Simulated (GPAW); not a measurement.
Runs of GPAW 26.7.0 on SrTe. The structure is cubic, space group Pm-3m (No. 221). Conventional cell: a = 4.088 Å, b = 4.088 Å, c = 4.088 Å, α = 90.00°, β = 90.00°, γ = 90.00°. Around Te (site symmetry m-3m) lie 8 Sr at 3.54 Å. Sr (site symmetry m-3m) is surrounded by 8 Te at 3.54 Å. The cell comes from a database or a generator and needn't be the stable form of this composition.

```csv
task,level,smearing,older calculator (legacy_gpaw),gap on the mesh (eV),pressure (GPa)
single point,RPBE,gaussian 0.05 eV,-,0.99,1.5
single point,RPBE,gaussian 0.1 eV,-,0.99,1.5
single point,RPBE,gaussian 0.02 eV,-,0.99,1.5
atomic charges,LDA,gaussian 0.05 eV,yes,0.77,(a)
```

Alike in all rows: potentials or basis the program's PAW data sets (release 1.2.1) made for this functional, pw; no spin polarisation; cell as given; k mesh 7 × 7 × 7; cutoff (eV) 600.

Problem. Estimate the missing entries.

Solution. (a) -3.2.

Caveats: spin-orbit coupling is left out, which moves the levels of the heavy elements; an odd mesh through Γ misses points on the zone boundary, where band edges often lie.

A k mesh can miss the band edges, and the runs leave out spin-orbit coupling on Sr, Te.

Run times: 4 timed runs behind this (inputs of 2 atoms) took 4.6 to 4.8 s of wall time each, on one thread of AMD EPYC 9R45 (Zen 5). The hosts were shared with other jobs.
